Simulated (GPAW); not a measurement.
Runs of GPAW 26.7.0 on SiO2. The structure is trigonal, space group P3_221 (No. 154). The conventional cell has a = 4.917 Å, b = 4.917 Å, c = 5.432 Å, α = 90.00°, β = 90.00°, γ = 120.00°. Si (site symmetry 2) is surrounded by 4 O at 1.61 to 1.62 Å. O (site symmetry 1) has 2 Si at 1.61 to 1.62 Å as nearest neighbours. The cell comes from a database or a generator and needn't be the stable form of this composition.

```csv
task,level,potentials or basis,k mesh,band path,band points,mesh quality,gap on the mesh (eV),pressure (GPa),V0 of scaled cells (Å³/atom),B0 (GPa),largest force (eV/Å)
single point,PBE,"GPAW PAW data sets (gpaw-data 1.2.1), pw",6 × 6 × 5,-,-,not flagged,5.99,9.1,-,-,0.53
equation of state,LDA,"the program's PAW data sets (release 1.2.1) made for this functional, pw",4 × 4 × 4,-,-,coarse,-,-,12.76,(a),-
band structure,LDA,"the program's PAW data sets (release 1.2.1) made for this functional, pw",4 × 4 × 4,"GMKGALHA,LM,KH",80,not flagged,5.78,(d),-,-,0.21
equation of state,PBEsol,"PAW data sets generated in the run's folder for this functional, pw",4 × 4 × 4,-,-,coarse,-,-,13.04,(b),-
band structure,PBEsol,"PAW data sets generated in the run's folder for this functional, pw",4 × 4 × 4,"GMKGALHA,LM,KH",80,not flagged,(c),6.2,-,-,0.43
```

Alike in all rows: no spin polarisation; cell as given; cutoff (eV) 800; smearing fermi-dirac 0.05 eV.

Question: Estimate the missing entries.

Answer: (a) 199; (b) 188; (c) 5.90; (d) 1.9.

Caveats: some runs use coarse meshes; the cell was scaled at fixed shape and fractional positions, which overstates the stiffness of a crystal with free parameters, most of all of layers and chains (some runs); an odd mesh through Γ misses points on the zone boundary, where band edges often lie (some runs).

Wall time of the runs with 9 atoms in the input: PBE single point, 4.3 min; LDA band structure, 6.8 min; PBEsol band structure, 7.7 min; LDA equation of state, 12 min; PBEsol equation of state, 13 min. They ran on one thread of Arm Neoverse V2. The times give a sense of scale, and aren't a controlled comparison. The hosts were shared, so the times are rough.
